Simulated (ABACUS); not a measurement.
# Mo2C (P-3m1) in ABACUS: equation of state

How stiff is Mo2C in PBE, and what volume does it want? The cell is scaled to several volumes.

All numbers are computed with ABACUS 3.10.1; they aren't measurements. Logs are shortened: lines on timing, memory, paths and dates and some standing lists are left out, and cuts for length are marked.

## (1) The crystal as given

It takes space group P-3m1 (No. 164, trigonal). The conventional cell has a = 3.056 Å, b = 3.056 Å, c = 4.639 Å, α = 90.00°, β = 90.00°, γ = 120.00°. Mo (site symmetry 3m) has 3 C at 2.11 Å as nearest neighbours. C (site symmetry -3m) is surrounded by 6 Mo at 2.11 Å.

The cell comes from a database or a generator and needn't be the stable form of this composition.

## (2) Equation of state, PBE, 11.76 Å³/atom (volume scaled by 0.94)

Input file INPUT:

```
INPUT_PARAMETERS
suffix              Mo2C
calculation         scf
basis_type          pw
pseudo_dir          ./
symmetry            1
dft_functional      pbe
ecutwfc             82
pseudo_rcut         10
nspin               1
nbands              20
ks_solver           dav
smearing_method     fd
smearing_sigma      0.00367493
scf_thr             1e-08
scf_nmax            100
mixing_type         broyden
mixing_beta         0.7
cal_force           1
cal_stress          1
kpar                4
```

Input file STRU:

```
ATOMIC_SPECIES
Mo 95.9500 Mo.upf
C 12.0110 C.upf

LATTICE_CONSTANT
1.8897261246

LATTICE_VECTORS
2.9936638352 0.0000000000 0.0000000000
-1.4968319176 2.5925889317 0.0000000000
0.0000000000 0.0000000000 4.5442576892

ATOMIC_POSITIONS
Direct

Mo
0.0
2
0.6666666667 0.3333333333 0.7502315700 1 1 1
0.3333333333 0.6666666667 0.2497684300 1 1 1

C
0.0
1
0.0000000000 0.0000000000 0.5000000000 1 1 1
```

Input file KPT:

```
K_POINTS
0
Gamma
10 10 6 0 0 0
```

Potentials or basis: PseudoDojo NC SR 0.4.1 PBE standard, plane waves.

Started as:

```console
OMP_NUM_THREADS=1 mpirun -np 4 abacus > log
```

running log:

```text
ABACUS v3.10.1

               Atomic-orbital Based Ab-initio Computation at UStc

 ------------------------------------------------------------------------------------

 READING GENERAL INFORMATION
                           global_out_dir = OUT.Mo2C/
                           global_in_card = INPUT
                               pseudo_dir = ./
                              orbital_dir =
                                    DSIZE = 4
                                    GSIZE = 1

 READING UNITCELL INFORMATION
                                    ntype = 2
                  lattice constant (Bohr) = 1.88973
              lattice constant (Angstrom) = 1

 READING ATOM TYPE 1
                               atom label = Mo
                      L=0, number of zeta = 1
                      L=1, number of zeta = 1
                      L=2, number of zeta = 1
             number of atom for this type = 2

 READING ATOM TYPE 2
                               atom label = C
                      L=0, number of zeta = 1
                      L=1, number of zeta = 1
                      L=2, number of zeta = 1
             number of atom for this type = 1

                        TOTAL ATOM NUMBER = 3
DIRECT COORDINATES
    atom                   x                   y                   z     mag                  vx                  vy                  vz
taud_Mo1            0.6666666667        0.3333333333        0.7502315700  0.0000        0.0000000000        0.0000000000        0.0000000000
taud_Mo2            0.3333333333        0.6666666667        0.2497684300  0.0000        0.0000000000        0.0000000000        0.0000000000
taud_C1            0.0000000000        0.0000000000        0.5000000000  0.0000        0.0000000000        0.0000000000        0.0000000000

                          Volume (Bohr^3) = 238.011
                             Volume (A^3) = 35.2695

 Lattice vectors: (Cartesian coordinate: in unit of a_0)
             +2.99366                  +0                  +0
             -1.49683            +2.59259                  +0
                   +0                  +0            +4.54426
 Reciprocal vectors: (Cartesian coordinate: in unit of 2 pi/a_0)
            +0.334039           +0.192857                  -0
                   -0           +0.385715                  -0
                   +0                  -0           +0.220058
 The esolver type has been set to : ksdft_pw

                PAO radial cut off (Bohr) = 10

 Read in pseudopotential file is Mo.upf
                     pseudopotential type = NC
          exchange-correlation functional = PBE
                 nonlocal core correction = 1
                        valence electrons = 14
                                     lmax = 2
                           number of zeta = 4
[... 7 lines left out ...]
                PAO radial cut off (Bohr) = 10

 Read in pseudopotential file is C.upf
                     pseudopotential type = NC
          exchange-correlation functional = PBE
                 nonlocal core correction = 1
                        valence electrons = 4
                                     lmax = 1
                           number of zeta = 2
                     number of projectors = 4
                           L of projector = 0
                           L of projector = 0
                           L of projector = 1
                           L of projector = 1
     initial pseudo atomic orbital number = 24

 SETUP THE ELECTRONS NUMBER
            electron number of element Mo = 14
      total electron number of element Mo = 28
             electron number of element C = 4
       total electron number of element C = 4
            AUTOSET number of electrons:  = 32
                           occupied bands = 16
                                   NBANDS = 20
                                   NLOCAL = 27

%%%%%%%%%%%%%%%%%%%%%%%%%%%%%%%%%%%%%%%%%%%%%%%%%%%%%%%%%%%%%%%%%%%%%%%%%%%%%%%%%%%%%%%%%%%%%%%%%%%%%%%%%%
 Warning: the number of valence electrons in pseudopotential > 6 for Mo: [Kr] 4d5 5s1
 Pseudopotentials with additional electrons can yield (more) accurate outcomes, but may be less efficient.
 If you're confident that your chosen pseudopotential is appropriate, you can safely ignore this warning.
%%%%%%%%%%%%%%%%%%%%%%%%%%%%%%%%%%%%%%%%%%%%%%%%%%%%%%%%%%%%%%%%%%%%%%%%%%%%%%%%%%%%%%%%%%%%%%%%%%%%%%%%%%

 SETUP THE PLANE WAVE BASIS
 energy cutoff for charge/potential (unit:Ry) = 328
            fft grid for charge/potential = [ 36, 36, 50 ]
                        fft grid division = [ 1, 1, 1 ]
        big fft grid for charge/potential = [ 36, 36, 50 ]
                                     nbxx = 64800
                                     nrxx = 64800

 SETUP PLANE WAVES FOR CHARGE/POTENTIAL
                    number of plane waves = 23905
                         number of sticks = 733

 PARALLEL PW FOR CHARGE/POTENTIAL
     PROC   COLUMNS(POT)             PW
        1            733          23905
 --------------- sum -------------------
        1            733          23905
                            number of |g| = 1177
[... 55 lines left out ...]

 SETUP K-POINTS
                                    nspin = 1
                   Input type of k points = Monkhorst-Pack(Gamma)
                                   nkstot = 600
                       right hand lattice = 1
(for reciprocal lattice: )
                             BRAVAIS TYPE = 4
                     BRAVAIS LATTICE NAME = 04. Hexagonal cell
                                    ibrav = 4
                       right hand lattice = 1
(for k-lattice: )
                             BRAVAIS TYPE = 4
                     BRAVAIS LATTICE NAME = 04. Hexagonal cell
                                    ibrav = 4
                       right hand lattice = 1
                        ROTATION MATRICES = 24
                               nkstot_ibz = 72
K-POINTS REDUCTION ACCORDING TO SYMMETRY
     IBZ    DIRECT_X    DIRECT_Y    DIRECT_Z  WEIGHT  ibz2bz
       1  0.00000000  0.00000000  0.00000000  0.0017       0
       2 -0.10000000  0.10000000  0.00000000  0.0100       1
       3 -0.20000000  0.20000000  0.00000000  0.0100       2
       4 -0.30000000  0.30000000  0.00000000  0.0100       3
       5 -0.40000000  0.40000000  0.00000000  0.0100       4
       6  0.50000000  0.50000000  0.00000000  0.0050       5
[... 22 lines left out ...]
      29  0.40000000  0.50000000  0.16666667  0.0200     115
      30  0.40000000 -0.30000000  0.16666667  0.0200     116
[... 42 further k points ...]

                               nkstot now = 72
[... K-POINTS DIRECT COORDINATES: 72 rows ...]

           k-point number in this process = 18
       minimum distributed K point number = 18
[... stars of the k points ...]

[... K-POINTS CARTESIAN COORDINATES: 18 rows ...]

[... K-POINTS DIRECT COORDINATES: 18 rows ...]

 SETUP PLANE WAVES FOR WAVE FUNCTIONS
     energy cutoff for wavefunc (unit:Ry) = 82
              fft grid for wave functions = [ 36, 36, 50 ]
                    number of plane waves = 4173
                         number of sticks = 223

 PARALLEL PW FOR WAVE FUNCTIONS
     PROC   COLUMNS(POT)             PW
        1            223           4173
 --------------- sum -------------------
        1            223           4173

 SETUP NONLOCAL PSEUDOPOTENTIALS IN PLANE WAVE BASIS
 Mo non-local projectors:
 projector 1 L=0
 projector 2 L=0
 projector 3 L=1
 projector 4 L=1
 projector 5 L=2
 projector 6 L=2
 C non-local projectors:
 projector 1 L=0
 projector 2 L=0
 projector 3 L=1
 projector 4 L=1
      TOTAL NUMBER OF NONLOCAL PROJECTORS = 44

 Init Non-Local PseudoPotential table :
 Init Non-Local-Pseudopotential done.

                                     npwx = 3006

 Make real space PAO into reciprocal space.
       max mesh points in Pseudopotential = 1001
     dq(describe PAO in reciprocal space) = 0.01
                                    max q = 1091

 number of pseudo atomic orbitals for Mo is 4
WARNING: norm of atomic wavefunction # 3 of atomic type Mo is 0.999963, renormalized
WARNING: norm of atomic wavefunction # 4 of atomic type Mo is 0.999469, renormalized

 number of pseudo atomic orbitals for C is 2
WARNING: norm of atomic wavefunction # 2 of atomic type C is 0.999989, renormalized

 -------------------------------------------
 SELF-CONSISTENT
 -------------------------------------------
                                 init_chg = atomic

 PW ALGORITHM --------------- ION=   1  ELEC=   1--------------------------------

 Density error is 1.19473854032
                          Error Threshold = 0.01
----------------------------------------------------------
     Energy           Rydberg                 eV
----------------------------------------------------------
 E_KohnSham     -292.6229683509      -3981.3397352454
 E_Harris       -298.4502972195      -4060.6246119786
 E_Fermi        1.6593585848         22.5767317780
----------------------------------------------------------
[... 75 lines left out ...]
 Density error is 4.05489791026e-09
                          Error Threshold = 2.83368476731e-10
----------------------------------------------------------
     Energy           Rydberg                 eV
----------------------------------------------------------
 E_KohnSham     -293.1635577455      -3988.6948312908
 E_KS(sigma->0) -293.1630077813      -3988.6873486442
 E_Harris       -293.1634321095      -3988.6931219253
 E_band         -4.6670985482        -63.4991333829
 E_one_elec     -32.8001224033       -446.2685597820
 E_Hartree      37.9697400320        516.6048160142
 E_xc           -45.7644916123       -622.6578520006
 E_Ewald        -252.5675838336      -3436.3582702292
 E_entropy(-TS) -0.0010999284        -0.0149652932
 E_descf        0.0000000000         0.0000000000
 E_exx          0.0000000000         0.0000000000
 E_Fermi        1.5835496364         21.5452981208
----------------------------------------------------------

 charge density convergence is achieved
 final etot is -3988.6948313 eV
 EFERMI = 21.545298121 eV

 STATE ENERGY(eV) AND OCCUPATIONS    NSPIN == 1
 1/18 kpoint (Cartesian) = 0.0000 0.0000 0.0000 (2971 pws)
       1       -40.0245     0.00333333
       2       -39.8101     0.00333333
       3       -14.7250     0.00333333
       4       -13.8300     0.00333333
       5       -13.8300     0.00333333
       6       -13.6524     0.00333333
[... 122 lines left out ...]
      19        24.3910    1.91681e-27
      20        24.6799    5.93667e-30

[... levels at 12 further k points ...]

------------------------------------------------------------------------------------------
 TOTAL-FORCE (eV/Angstrom)
------------------------------------------------------------------------------------------
                       Mo1         0.0000000000         0.0000000000         0.7757913603
                       Mo2         0.0000000000         0.0000000000        -0.7757913603
                        C1         0.0000000000         0.0000000000         0.0000000000
------------------------------------------------------------------------------------------

----------------------------------------------------------------
 TOTAL-STRESS (KBAR)
----------------------------------------------------------------
       231.8205741613        -0.0000000000         0.0000000000
         0.0000000000       231.8205741566        -0.0000000000
         0.0000000000         0.0000000000       260.6891828173
----------------------------------------------------------------
 TOTAL-PRESSURE: 241.443444 KBAR

 --------------------------------------------
 !FINAL_ETOT_IS -3988.6948312907888976 eV
 --------------------------------------------
```

Run time: 22 s. Hardware: 4 MPI ranks of Intel Xeon Platinum 8375C at 2.90GHz (Ice Lake), shared host; peak memory 0.4 GiB.

What came out:

```yaml
Free_energy: -3988.6948 eV
Pressure: 24.1 GPa
Largest_force: 0.776 eV/Å
Band_gap_on_the_k_mesh: none (metal or under the smearing width)
```

Caveat: there are fewer bands than atomic start orbitals, so a level may be missed at k points of high symmetry.

## (3) Equation of state, PBE, 12.01 Å³/atom (volume scaled by 0.96)

INPUT is that of step 2.

STRU: that of step 2 with these lines changed.

```diff
@@ -8,5 +8,5 @@
 LATTICE_VECTORS
-2.9936638352 0.0000000000 0.0000000000
--1.4968319176 2.5925889317 0.0000000000
-0.0000000000 0.0000000000 4.5442576892
+3.0147466695 0.0000000000 0.0000000000
+-1.5073733348 2.6108472018 0.0000000000
+0.0000000000 0.0000000000 4.5762605583
```

KPT is that of step 2.

Potentials or basis: PseudoDojo NC SR 0.4.1 PBE standard, plane waves.

Started as:

```console
OMP_NUM_THREADS=1 mpirun -np 4 abacus > log
```

Wall time 22 s (4 MPI ranks of Intel Xeon Platinum 8375C at 2.90GHz (Ice Lake), shared host); peak memory 0.36 GiB.

It converged, with:

| Quantity | Value |
| --- | --- |
| Free energy | -3988.7890 eV |
| Pressure | 16.1 GPa |
| Largest force | 0.526 eV/Å |
| Band gap on the k mesh | none (metal or under the smearing width) |

Caveat: there are fewer bands than atomic start orbitals, so a level may be missed at k points of high symmetry.

## (4) Equation of state, PBE, 12.26 Å³/atom (volume scaled by 0.98)

INPUT is that of step 3.

STRU: that of step 3 with these lines changed.

```diff
@@ -8,5 +8,5 @@
 LATTICE_VECTORS
-3.0147466695 0.0000000000 0.0000000000
--1.5073733348 2.6108472018 0.0000000000
-0.0000000000 0.0000000000 4.5762605583
+3.0355386829 0.0000000000 0.0000000000
+-1.5177693415 2.6288536136 0.0000000000
+0.0000000000 0.0000000000 4.6078219733
```

KPT is that of step 3.

Started as:

```console
OMP_NUM_THREADS=1 mpirun -np 4 abacus > log
```

It took 21 s on 4 MPI ranks of Intel Xeon Platinum 8375C at 2.90GHz (Ice Lake), shared host; peak memory 0.4 GiB.

It converged, with:

* Free energy: -3988.8475 eV
* Pressure: 8.9 GPa
* Largest force: 0.295 eV/Å
* Band gap on the k mesh: none (metal or under the smearing width)

Caveat: there are fewer bands than atomic start orbitals, so a level may be missed at k points of high symmetry.

## (5) Equation of state, PBE, 12.51 Å³/atom

INPUT is that of step 4.

STRU: that of step 4 with these lines changed.

```diff
@@ -8,5 +8,5 @@
 LATTICE_VECTORS
-3.0355386829 0.0000000000 0.0000000000
--1.5177693415 2.6288536136 0.0000000000
-0.0000000000 0.0000000000 4.6078219733
+3.0560497016 0.0000000000 0.0000000000
+-1.5280248508 2.6466166768 0.0000000000
+0.0000000000 0.0000000000 4.6389568500
```

KPT is that of step 4.

Started as:

```console
OMP_NUM_THREADS=1 mpirun -np 4 abacus > log
```

It took 21 s on 4 MPI ranks of Intel Xeon Platinum 8375C at 2.90GHz (Ice Lake), shared host; peak memory 0.4 GiB.

It converged, with:

```yaml
Free_energy: -3988.8739 eV
Pressure: 2.4 GPa
Largest_force: 0.083 eV/Å
Band_gap_on_the_k_mesh: none (metal or under the smearing width)
```

Caveat: there are fewer bands than atomic start orbitals, so a level may be missed at k points of high symmetry.

## (6) Equation of state, PBE, 12.76 Å³/atom (volume scaled by 1.02)

INPUT is that of step 5.

STRU: that of step 5 with these lines changed.

```diff
@@ -8,5 +8,5 @@
 LATTICE_VECTORS
-3.0560497016 0.0000000000 0.0000000000
--1.5280248508 2.6466166768 0.0000000000
-0.0000000000 0.0000000000 4.6389568500
+3.0762890312 0.0000000000 0.0000000000
+-1.5381445156 2.6641444504 0.0000000000
+0.0000000000 0.0000000000 4.6696793139
```

KPT is that of step 5.

Potentials or basis: PseudoDojo NC SR 0.4.1 PBE standard, plane waves.

Started as:

```console
OMP_NUM_THREADS=1 mpirun -np 4 abacus > log
```

It took 23 s on 4 MPI ranks of Intel Xeon Platinum 8375C at 2.90GHz (Ice Lake), shared host; peak memory 0.4 GiB.

It converged, with:

```yaml
Free_energy: -3988.8714 eV
Pressure: -3.5 GPa
Largest_force: 0.114 eV/Å
Band_gap_on_the_k_mesh: none (metal or under the smearing width)
```

Caveat: there are fewer bands than atomic start orbitals, so a level may be missed at k points of high symmetry.

## (7) Equation of state, PBE, 13.01 Å³/atom (volume scaled by 1.04)

INPUT is that of step 6.

STRU: that of step 6 with these lines changed.

```diff
@@ -8,5 +8,5 @@
 LATTICE_VECTORS
-3.0762890312 0.0000000000 0.0000000000
--1.5381445156 2.6641444504 0.0000000000
-0.0000000000 0.0000000000 4.6696793139
+3.0962654937 0.0000000000 0.0000000000
+-1.5481327469 2.6814445744 0.0000000000
+0.0000000000 0.0000000000 4.7000027565
```

KPT is that of step 6.

Started as:

```console
OMP_NUM_THREADS=1 mpirun -np 4 abacus > log
```

Run time: 24 s. Hardware: 4 MPI ranks of Intel Xeon Platinum 8375C at 2.90GHz (Ice Lake), shared host; peak memory 0.4 GiB.

The run converged. Its results:

| Quantity | Value |
| --- | --- |
| Free energy | -3988.8429 eV |
| Pressure | -8.7 GPa |
| Largest force | 0.297 eV/Å |
| Band gap on the k mesh | none (metal or under the smearing width) |

Caveat: there are fewer bands than atomic start orbitals, so a level may be missed at k points of high symmetry.

## (8) Equation of state, PBE, 13.26 Å³/atom (volume scaled by 1.06)

INPUT is that of step 7.

STRU: that of step 7 with these lines changed.

```diff
@@ -8,5 +8,5 @@
 LATTICE_VECTORS
-3.0962654937 0.0000000000 0.0000000000
--1.5481327469 2.6814445744 0.0000000000
-0.0000000000 0.0000000000 4.7000027565
+3.1159874617 0.0000000000 0.0000000000
+-1.5579937309 2.6985242997 0.0000000000
+0.0000000000 0.0000000000 4.7299398869
```

KPT is that of step 7.

Started as:

```console
OMP_NUM_THREADS=1 mpirun -np 4 abacus > log
```

Wall time 24 s (4 MPI ranks of Intel Xeon Platinum 8375C at 2.90GHz (Ice Lake), shared host); peak memory 0.4 GiB.

The run converged. Its results:

| Quantity | Value |
| --- | --- |
| Free energy | -3988.7910 eV |
| Pressure | -13.4 GPa |
| Largest force | 0.466 eV/Å |
| Band gap on the k mesh | none (metal or under the smearing width) |

Caveat: there are fewer bands than atomic start orbitals, so a level may be missed at k points of high symmetry.

## (9) Equation of state, PBE

Potentials or basis: PseudoDojo NC SR 0.4.1 PBE standard, plane waves.

This step only gathers the single runs of the series.

What came out:

* Equilibrium volume: 12.61 Å³/atom
* Bulk modulus at fixed shape and positions: 297 GPa
* Pressure derivative of the bulk modulus: 4.3

Energy against volume, from the lowest point:
```tsv
volume (Å³/atom)	energy (meV/atom)
11.757	59.68
12.007	28.29
12.257	8.79
12.507	0.00
12.757	0.83
13.007	10.33
13.257	27.61
```

Caveat: the cell was scaled at fixed shape and fractional positions, which overstates the stiffness of a crystal with free parameters, most of all of layers and chains.
